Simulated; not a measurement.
## Calculated Na-23 NMR of the central transition for NaBH4

Cell: a computed structure from the Materials Project (it need not be an observed phase), atoms as given.

Space group P-42_1c (No. 114); a = 4.3191, c = 5.7569 Å.

| site | Wyckoff | site symmetry | x | y | z |
| --- | --- | --- | --- | --- | --- |
| Na | 2a | -4.. | 0.5000 | 0.5000 | 0.5000 |
| B | 2b | -4.. | 0.5000 | 0.5000 | 0.0000 |
| H | 8e | 1 | 0.2695 | 0.5190 | 0.8784 |

One atom of each set is listed.

The numbers come from a DFT calculation (PBE, plane waves and PAW, scalar-relativistic, 420 eV cutoff, Γ-centred 7×7×5 k-points, Fermi–Dirac smearing 0.02 eV).

Na-23 has I = 3/2 and Q = 104.0 mb (Pyykkö 2018); at 16.4 T its Larmor frequency is ν₀ = 184.8 MHz. Only the quadrupole interaction is simulated: positions count from each site's isotropic chemical shift, and J coupling is left out, as are shift anisotropy and dipolar coupling, which fast spinning averages.

Simulated pattern of one Na site (fast magic-angle spinning, Gaussian broadening 0.01 kHz):

| offset (kHz) | height |
| --- | --- |
| -0.5086 | 0 |
| -0.4886 | 4 |
| -0.4685 | 6 |
| -0.4484 | 6 |
| -0.4284 | 7 |
| -0.4083 | 7 |
| -0.3882 | 7 |
| -0.3682 | 7 |
| -0.3481 | 8 |
| -0.3280 | 8 |
| -0.3079 | 84 |
| -0.2879 | 74 |
| -0.2678 | 54 |
| -0.2477 | 48 |
| -0.2277 | 45 |
| -0.2076 | 44 |
| -0.1875 | 44 |
| -0.1675 | 46 |
| -0.1474 | 48 |
| -0.1273 | 54 |
| -0.1073 | 65 |
| -0.0872 | 100 |
| -0.0671 | 91 |
| -0.0470 | 0 |

Problem. Which |C_Q| and η does the pattern imply?

Solution. The pattern spans 0.421 kHz before broadening and its centre of gravity is at -0.197 kHz, which fixes P_Q; the places of the horns and steps fix η. That gives P_Q = 1.21 MHz, |C_Q| = 1.21 MHz and η = 0.00. The sign of C_Q can't be read from the pattern.

An axis of threefold or higher order runs through Na, so V_zz lies along it and η is zero.

Timing: the run behind this (12 atoms in its input) needed 10 s of wall time on one thread of Arm Neoverse V1. The command was `dft run input.yaml --threads 1 --pin off --max-ram 2560MiB --backend cpu --events-out ev --progress --plain --runs-dir out`. The host was shared, so the time is rough. The program was a development build.
